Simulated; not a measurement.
# Al3GaN4: the cost of one run

Program: an electronic-structure code. Level of theory: DFT PBE, scalar-relativistic, plane waves, PAW. These are calculated values, not measurements.

1 further run of the same task is left out (it didn't finish).

## (1) The starting structure

Symmetry: Pm, No. 6, monoclinic system. The conventional cell has a = 5.038 Å, b = 3.125 Å, c = 5.411 Å, α = 90.00°, β = 90.04°, γ = 90.00°. Around Al (site symmetry m) lie 4 N at 1.87 to 1.90 Å. Al (site symmetry m) has 4 N at 1.89 to 1.90 Å as nearest neighbours. Ga (site symmetry m) is surrounded by 4 N at 1.93 to 1.96 Å. N (site symmetry m) is surrounded by 3 Al at 1.89 Å and 1 Ga at 1.96 Å. N (site symmetry m) is surrounded by 4 Al at 1.90 Å. Around N (site symmetry m) lie 2 Al at 1.87 to 1.89 Å and 2 Ga at 1.93 Å. N (site symmetry m) is surrounded by 3 Al at 1.89 to 1.90 Å and 1 Ga at 1.95 Å.

As a file:

```cif
data_structure
_symmetry_space_group_name_H-M 'Pm'
_symmetry_Int_Tables_number 6
_cell_length_a 5.0377
_cell_length_b 3.1254
_cell_length_c 5.4112
_cell_angle_alpha 90.000
_cell_angle_beta 90.036
_cell_angle_gamma 90.000
_cell_volume 85.20
loop_
_atom_site_label
_atom_site_type_symbol
_atom_site_symmetry_multiplicity
_atom_site_Wyckoff_symbol
_atom_site_fract_x
_atom_site_fract_y
_atom_site_fract_z
_atom_site_occupancy
Al1 Al 1 b 0.50010 0.50000 0.16728 1
Al2 Al 1 b 0.00076 0.50000 0.83496 1
Al3 Al 1 a 0.00089 0.00000 0.33158 1
Ga1 Ga 1 a 0.49971 0.00000 0.66616 1
N1 N 1 a 0.11014 0.00000 0.66630 1
N2 N 1 b 0.12259 0.50000 0.16717 1
N3 N 1 b 0.62590 0.50000 0.84128 1
N4 N 1 a 0.62351 0.00000 0.32526 1
```

The structure comes from the Materials Project (structure only).

## (2) A change within the space group

The change: strain xx, yy, zz, yz, xz, xy = +1.0, -4.1, -6.0, +0.0, -1.1, +0.0 %; atoms moved by 0.06 Å root mean square, at most 0.08 Å.

input.yaml reads:

```yaml
crystal:
  lattice:
    - [5.0861562028, 0.0, -0.0575808377]
    - [0.0, 2.9976386292, 0.0]
    - [-0.0652379472, 0.0, 5.0872435697]
  atoms:
    - { symbol: Al, position: [0.4989704565, 0.5, 0.180496803] }
    - { symbol: Al, position: [0.0149381141, 0.5, 0.8339106999] }
    - { symbol: Al, position: [0.011871763, 0.0, 0.3302638969] }
    - { symbol: Ga, position: [0.4878008842, 0.0, 0.6651191834] }
    - { symbol: "N", position: [0.1171760288, 0.0, 0.6658298583] }
    - { symbol: "N", position: [0.1183733243, 0.5, 0.175490385] }
    - { symbol: "N", position: [0.6181990452, 0.5, 0.8357535457] }
    - { symbol: "N", position: [0.6162693839, 0.0, 0.3131366279] }
basis:
  ecutwfc: 420
kpoints:
  mp_grid: { grid: [6, 8, 4] }
hamiltonian:
  xc: pbe
scf:
  occupations: { method: gaussian, width: 0.02 }
output:
  forces: true
  stress: true
  eigenvalues: true
```

On the command line:

```
$ dft run input.yaml --threads 1 --pin off --max-ram 2560MiB --backend cpu --events-out ev --progress --plain --runs-dir out
```

Q: Estimate wall time and peak memory on 1 thread of Intel Xeon Platinum 8488C (Sapphire Rapids), shared host.

About 10 s, with a peak of 0.52 GiB.
